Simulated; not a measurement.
## Electric field gradients in VBiO4

The cell is a structure deposited in the COD, taken as it stands.

```cif
data_VBiO4
_symmetry_space_group_name_H-M 'I4_1/amd:1'
_symmetry_Int_Tables_number 141
_cell_length_a 7.3030
_cell_length_b 7.3030
_cell_length_c 6.5840
_cell_angle_alpha 90.000
_cell_angle_beta 90.000
_cell_angle_gamma 90.000
loop_
_atom_site_label
_atom_site_type_symbol
_atom_site_symmetry_multiplicity
_atom_site_Wyckoff_symbol
_atom_site_fract_x
_atom_site_fract_y
_atom_site_fract_z
V V 4 b 0.0000 0.0000 0.5000
Bi Bi 4 a 0.0000 0.5000 0.2500
O O 16 h 0.5000 0.3220 0.8330
```

One atom of each set is listed; the run and its k-mesh use a cell of 12 atoms with edges of 6.12, 6.12, 6.12 Å.

Level of theory: DFT, PBE, plane waves and PAW, scalar-relativistic, 420 eV cutoff, Γ-centred 4×4×4 k-points, Fermi–Dirac smearing 0.02 eV.

C_Q = eQV_zz/h, which is 24.18 MHz for Q = 1 b and V_zz = 10²¹ V/m²; η = (V_xx − V_yy)/V_zz.

⁵¹V: I = 7/2, Q = -52.00 mb; Bi-209: I = 9/2, Q = -516.0 mb; ¹⁷O: I = 5/2, Q = -25.58 mb. Q values from Pyykkö, Mol. Phys. 116, 1328 (2018).

Question: What field gradients does the calculation give at each kind of site?

Answer: 

```json
{"site": "V", "atoms": "2", "first shell": "4 O at 1.70 Å", "V_xx, V_yy, V_zz (10²¹ V/m²)": "1.91, 1.91, -3.83", "η": "0.00", "C_Q (MHz)": "4.81"}
{"site": "Bi", "atoms": "2", "first shell": "8 O at 2.41–2.55 Å", "V_xx, V_yy, V_zz (10²¹ V/m²)": "-6.08, -6.08, 12.17", "η": "0.00", "C_Q (MHz)": "-152"}
{"site": "O", "atoms": "8", "first shell": "1 V at 1.70 Å; also 2 Bi at 2.41–2.55 Å", "V_xx, V_yy, V_zz (10²¹ V/m²)": "0.80, 2.47, -3.27", "η": "0.51", "C_Q (MHz)": "2.02"}
```

An axis of threefold or higher order runs through V and Bi, so V_zz lies along it and η is zero.

The largest force is 1.1 eV/Å, so the atoms aren't at the calculated equilibrium and relaxing them would move these values. Spin–orbit coupling is left out, which by the program's warning shifts gradients at and beside heavy atoms such as Bi by some per cent, and by up to a factor of two.

The run took 10 s of wall time (10 s of CPU time) and 0.65 GiB at its peak, on 1 thread of Intel Xeon Platinum 8488C (Sapphire Rapids) (x86_64; 2 cores open to the job, memory cap 2.5 GiB, no GPU), a shared host with a load of 0.6 a core.
